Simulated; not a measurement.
## KIO3: do energies and stresses tell the same story?

All numbers below come from DFT r2SCAN, scalar-relativistic, plane waves, PAW.

Cutoff 500 eV; k points 6×6×6 on the computed 5-atom cell (Γ-centred); Gaussian smearing, width 0.02 eV; no spin polarisation.

Relaxed cell: R3m, a = 6.239 Å, b = 6.239 Å, c = 7.953 Å, α = 90.00°, β = 90.00°, γ = 120.00°, 5 atoms in the primitive cell. Whether it is the stable form of this composition wasn't checked.

Energies at zero smearing and pressures from the stress tensor, at volumes with shape and atoms relaxed:
| V (Å³/atom) | E − E(first) (meV/atom) | P (GPa) |
| --- | --- | --- |
| 16.804 | 0.00 | 1.95 |
| 17.340 | -4.61 | 0.87 |
| 17.876 | -5.95 | 0.00 |
| 18.412 | -4.79 | -0.67 |
| 18.949 | -1.80 | -1.14 |

Task: Check P = −dE/dV between neighbouring volumes, and get the bulk modulus from the pressures alone.

Result: With 1 eV/Å³ = 160.2 GPa:
```csv
middle V (Å³/atom),−ΔE/ΔV (GPa),mean P (GPa)
17.072,1.376,1.407
17.608,0.401,0.432
18.144,-0.344,-0.336
18.680,-0.895,-0.907
```

The two differ by 0.03 GPa at most. The mean of two end pressures misses the average over a step by about ΔV² P″/12, up to 0.02 GPa here; with that taken off 0.03 GPa remains, from the finite cutoff, the mesh or the relaxation's tolerance. Around V = 17.876 Å³/atom, the two neighbours give B = −V ΔP/ΔV = 17.876 × 1.54 / 1.073 = 25.6 GPa, against B0 = 24.6 GPa from the Birch–Murnaghan fit of the energies.

Cost: 6 runs of about 11 core-minutes in all, on Arm Neoverse V2 (shared hosts).